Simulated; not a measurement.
Ge$_{2}$Pt (space group Pnnm) relaxed with several functionals (plane waves to 420 eV, scalar-relativistic PAW, no spin-orbit coupling, symmetry kept). The database cell has 17.39 Å³/atom; its temperature or method isn't stated, so the comparison with it is no error of the functional. No moments.

| functional | conventional cell | V (Å³/atom) | against the database cell (%) | gap on mesh (eV) | largest moment (μB) |
| --- | --- | --- | --- | --- | --- |
| PBE | a = 5.825 Å, b = 6.273 Å, c = 2.998 Å, α = 90.00°, β = 90.00°, γ = 90.00° | 18.26 | 5.0 | 0.00 | 0.00 |
| PBEsol | a = 5.774 Å, b = 6.209 Å, c = 2.920 Å, α = 90.00°, β = 90.00°, γ = 90.00° | 17.45 | 0.3 | 0.00 | 0.00 |
| PBE+D3(BJ) | a = 5.795 Å, b = 6.230 Å, c = 2.923 Å, α = 90.00°, β = 90.00°, γ = 90.00° | 17.59 | 1.1 | 0.00 | 0.00 |

Time and hardware: 3 of the runs behind this (inputs of 6 atoms) took 78 to 93 s of wall time each, on one thread of AMD EPYC 9R45 (Zen 5). The hosts were shared with other jobs. The program was a development build.
